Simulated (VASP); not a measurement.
# Cu3N in VASP: one cell, several levels of theory

Aim: gap, levels, forces and stress of the published phase of Cu3N at fixed geometry. Runs: PBE, r2SCAN.

The COD entry's cell or inner coordinates are ideal or old and differ from later refinements, so a difference from it is no clean test against experiment.

Program: VASP 6.6.1. PAW datasets, plane waves. (Simulation; spin polarisation is off.)

**1. The cell**

The cell comes from an earlier relaxation with r2SCAN in another program.

It is cubic, Pm-3m (No. 221); conventional cell a = 3.789 Å, 13.60 Å³ an atom. Near Cu stand 2 N at 1.89 Å; near N stand 6 Cu at 1.89 Å.

Structure file:

Space group Pm-3m (No. 221). a = 3.789 Å, b = 3.789 Å, c = 3.789 Å, α = 90.00°, β = 90.00°, γ = 90.00°
```tsv
atom	site	symmetry	x	y	z
Cu	3d	4/mm.m	0.5000	0.0000	0.0000
N	1a	m-3m	0.0000	0.0000	0.0000
```

**2. Single point with PBE**

INCAR

```
ENCUT = 520.000000
SIGMA = 0.020000
EDIFF = 1.00e-07
GGA = PE
PREC = Accurate
IBRION = -1
ISIF = 2
ISMEAR = -1
NBANDS = 27
NELM = 120
NSW = 0
LASPH = .TRUE.
LCHARG = .FALSE.
LWAVE = .FALSE.
LREAL = .FALSE.
```

KPOINTS

```
KPOINTS created by Atomic Simulation Environment
0
Gamma
6 6 6
0 0 0
```

KPOINTS_OPT

```
special points
6
Reciprocal
0.0000000000 0.0000000000 0.0000000000 1
0.0000000000 0.5000000000 0.0000000000 1
0.5000000000 0.5000000000 0.0000000000 1
0.5000000000 0.5000000000 0.5000000000 1
0.5000000000 0.5000000000 0.3000000000 1
0.0000000000 0.5000000000 0.5000000000 1
```

POSCAR

```
Cu N
 1.0000000000000000
     3.7893700816842903    0.0000000000000000   -0.0000000000000000
    -0.0000000000000000    3.7893700816842903    0.0000000000000000
     0.0000000000000000    0.0000000000000000    3.7893700816842903
 Cu  N
   3   1
Cartesian
  1.8946850408421452 -0.0000000000000000 -0.0000000000000000
  0.0000000000000000  1.8946850408421452 -0.0000000000000000
  0.0000000000000000  0.0000000000000000  1.8946850408421452
 -0.0000000000000000  0.0000000000000000 -0.0000000000000000
```

The run uses the recommended PBE PAW datasets (38 valence electrons a neutral cell).

Started as:

```sh
> mpirun -np 1 vasp_std
```

**3. r2SCAN**

INCAR, as its differences from that of step 2:

```diff
@@ -3,3 +3,4 @@
 EDIFF = 1.00e-07
-GGA = PE
+ALGO = Normal
+METAGGA = R2SCAN
 PREC = Accurate
```

KPOINTS is that of step 2.

KPOINTS_OPT is that of step 2.

POSCAR is that of step 2.

**Question.** What will these runs give? Wanted: for each run, gap; pressure.

As calculated:

```
 level  gap (eV)  pressure (GPa)
   PBE      0.14            4.47
r2SCAN      0.25            0.72
```

**Reading.** The gap spans 0.14 eV (PBE) to 0.25 eV (r2SCAN). The pressure is highest with PBE (4.5 GPa) and lowest with r2SCAN (0.7 GPa), which orders the cells that they would relax to.

Wall times with 4 atoms in the input: PBE single point, 25 s; r2SCAN single point, 84 s. They ran on one MPI rank of Intel Xeon Platinum 8488C. This isn't a like-for-like benchmark. The hosts were shared, so the times are rough.
